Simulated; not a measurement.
Runs of the program on CaGe2Pd2. Symmetry: I4/mmm, No. 139, tetragonal system. Conventional cell: a = 4.309 Å, b = 4.309 Å, c = 10.112 Å, α = 90.00°, β = 90.00°, γ = 90.00°. Pd (site symmetry -4m2) has 4 Ge at 2.50 Å as nearest neighbours. Ge (site symmetry 4mm) is surrounded by 1 Ge at 2.50 Å and 4 Pd at 2.50 Å. Around Ca (site symmetry 4/mmm) lie 8 Ge at 3.29 Å and 8 Pd at 3.32 Å. The cell is a database's computed one.

| task | level | cell | smearing | points for each segment of the path | gap on the mesh (eV) | pressure (GPa) | relaxed volume (Å³/atom) | largest force (eV/Å) |
| --- | --- | --- | --- | --- | --- | --- | --- | --- |
| band structure | LDA | as given | fermi-dirac 0.05 eV | 14 | none | -5.4 | - | 0.29 |
| relaxation of cell and atoms | PBE | relaxed | fermi-dirac 0.05 eV | - | none | 0.0 | 19.29 | - |
| relaxation of cell and atoms | LDA | relaxed | fermi-dirac 0.05 eV | - | - | 0.0 | (a) | - |
| single point | PBE | as given | gaussian 0.011 eV | - | none | 2.6 | - | 0.08 |
| band structure | PBE | as given | fermi-dirac 0.05 eV | 14 | none | 2.6 | - | 0.08 |

Alike in all rows: potentials or basis built-in PAW; no spin polarisation; k mesh 9 × 9 × 9; cutoff (eV) 420.

Problem. Estimate the missing entries.

Solution. (a) 17.79.

Caveats: the PAW data sets come from PBE, with cores solved anew for the run's functional, which leaves a small shift of forces and pressure (some runs); the plane-wave basis is chosen anew once the cell has moved, so the energies of steps on either side of that aren't comparable (some runs).

A k mesh can miss the band edges, and the runs leave out spin-orbit coupling on Ge, Pd.

A gap of «none» marks a metal or a gap under the smearing width.

Wall times with 5 atoms in the input: PBE single point, 8.2 s; PBE band structure, 17 s; LDA band structure, 17 s; PBE cell relaxation, 41 s; LDA cell relaxation, 42 s. They ran on 2 threads of Intel Xeon Platinum 8259CL (Skylake/Cascade Lake). Launch command: `dft run input.yaml --threads 2 --pin off --max-ram 5632MiB --backend cpu --events-out ev --progress --plain --runs-dir out`. This isn't a like-for-like benchmark. The hosts were shared with other jobs. The program was a development build.
